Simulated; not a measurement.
Crystal: SiO2.

```
Si O
1.0
     5.06907    0.00000    0.00000
    -2.53454    4.38995    0.00000
     0.00000    0.00000    8.55849
Si O
4 8
Direct
  0.33333 0.66667 0.43713
  0.33333 0.66667 0.06287
  0.66667 0.33333 0.56287
  0.66667 0.33333 0.93713
  0.42126 0.00000 0.00000
  0.33333 0.66667 0.25000
  0.66667 0.33333 0.75000
  0.00000 0.57874 0.50000
  0.57874 0.57874 0.00000
  0.57874 0.00000 0.50000
  0.42126 0.42126 0.50000
  0.00000 0.42126 0.00000
```

The cell comes from a database or a generator and needn't be the stable form of this composition.

Base run:

```yaml
Program: an electronic-structure code
Functional: PBE
Potentials_or_basis: all-electron LAPW, scalar-relativistic
Cutoff: 562 eV (chosen from the basis error)
Basis_error_allowed: 0.001 eV/atom
k_mesh: 6 × 6 × 3
Occupations: fermi-dirac, width 0.05 eV
Spin: no spin polarisation
```

Its results: band gap on the k mesh 5.62 eV, indirect (least direct gap 5.63 eV); pressure 4.1 GPa; largest force 0.252 eV/Å.

Question: After a change of settings the same cell gave: band gap on the k mesh 6.21 eV, indirect (least direct gap 6.22 eV); pressure 0.1 GPa; largest force 0.034 eV/Å. Which change was it?
A. functional from PBE to LDA; basis error allowed from 0.001 eV/atom to 0.002 eV/atom
B. functional from PBE to r2SCAN; basis error allowed from 0.001 eV/atom to 0.002 eV/atom
C. functional from PBE to PBEsol; basis error allowed from 0.001 eV/atom to 0.002 eV/atom

Answer: B.

Caveats: an odd mesh through Γ misses points on the zone boundary, where band edges often lie (some runs).

Wall-clock times with 12 atoms in the input: PBE single point, 30 s; PBEsol band structure, 32 s; r2SCAN band structure, 33 s; LDA band structure, 34 s. They ran on 8 threads of AMD EPYC 9R45 (Zen 5) or Intel Xeon 6975P-C (Granite Rapids). Launch command: `dft run input.yaml --threads 8 --pin off --max-ram 24576MiB --backend cpu --events-out ev --progress --plain --runs-dir out`. Each time covers all that its run computed. The hosts were shared, so the times are rough. The program was a development build.
